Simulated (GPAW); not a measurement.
The system is TaS2.

```
Ta S
1.0
     3.33852    0.00000    0.00000
    -1.66926    2.89124    0.00000
     0.00000    0.00000   12.55107
Ta S
2 4
Direct
  0.00000 0.00000 0.75000
  0.00000 0.00000 0.25000
  0.33333 0.66667 0.37347
  0.66667 0.33333 0.87347
  0.66667 0.33333 0.62653
  0.33333 0.66667 0.12653
```

The cell is a database's computed one.

| Quantity | Value |
| --- | --- |
| Program | GPAW 26.7.0 |
| Task | relaxation of cell and atoms |
| Functional | BLYP |
| Dispersion | D3(BJ) |
| Potentials or basis | PAW data sets generated in the run's folder for this functional |
| Cutoff | 600 eV |
| Basis | pw |
| k mesh | 6 × 6 × 2 |
| Occupations | fermi-dirac, width 0.05 eV |
| Spin | no spin polarisation |

At the start: pressure -0.7 GPa; volume 20.19 Å³/atom.

Q: How do energy, volume and symmetry change on relaxing?

A: Over 26 steps the energy falls by 44.1 meV/atom and the volume is 18.10 Å³/atom (-10.4 %); space group P6_3/mmc (No. 194, to 0.05 Å).

Step by step:
```tsv
step	energy change (eV)	largest force (eV/Å)	pressure (GPa)	volume (Å³)
1	0.0000	0.5354	-0.75	121.15
2	-0.0114	0.4434	-1.13	121.09
3	-0.0280	0.2845	-1.77	120.94
4	-0.0434	0.1036	-2.45	120.64
5	-0.0567	0.0422	-2.91	120.10
6	-0.0725	0.1120	-2.96	119.31
7	-0.0936	0.0955	-2.56	118.30
8	-0.1172	0.0044	-1.79	117.12
9	-0.1409	0.1422	-0.69	115.71
10	-0.1633	0.2632	0.31	114.20
11	-0.1905	0.2613	0.68	112.78
12	-0.2225	0.1026	0.22	111.54
13	-0.2461	0.1190	-0.66	110.40
14	-0.2617	0.1612	-0.63	109.03
15	-0.2593	0.0246	0.63	107.42
16	-0.2597	0.0143	0.57	107.46
17	-0.2602	0.0044	0.45	107.53
18	-0.2609	0.0264	0.30	107.62
19	-0.2614	0.0460	0.16	107.73
20	-0.2620	0.0566	0.06	107.84
21	-0.2626	0.0553	0.01	107.95
22	-0.2633	0.0424	0.03	108.04
23	-0.2638	0.0183	0.09	108.14
24	-0.2641	0.0097	0.17	108.26
25	-0.2645	0.0238	0.18	108.41
26	-0.2648	0.0146	0.06	108.60
```

Final structure:
```
Ta S
1.0
     3.31655    0.00000    0.00000
    -1.65827    2.87222    0.00000
     0.00000    0.00000   11.40057
Ta S
2 4
Direct
  0.00000 0.00000 0.75000
  0.00000 0.00000 0.25000
  0.33333 0.66667 0.38735
  0.66667 0.33333 0.88735
  0.66667 0.33333 0.61265
  0.33333 0.66667 0.11265
```

Caveat: the k mesh is coarse (spacing up to 0.36 Å⁻¹), so the values aren't converged; the real-space grid changes only in steps as the cell moves.

The BLYP+D3(BJ) cell relaxation behind this (6 atoms in its input) took 9.8 min of wall time on one thread of Intel Xeon Platinum 8488C (Sapphire Rapids). The host was shared with other jobs, which can slow a run.
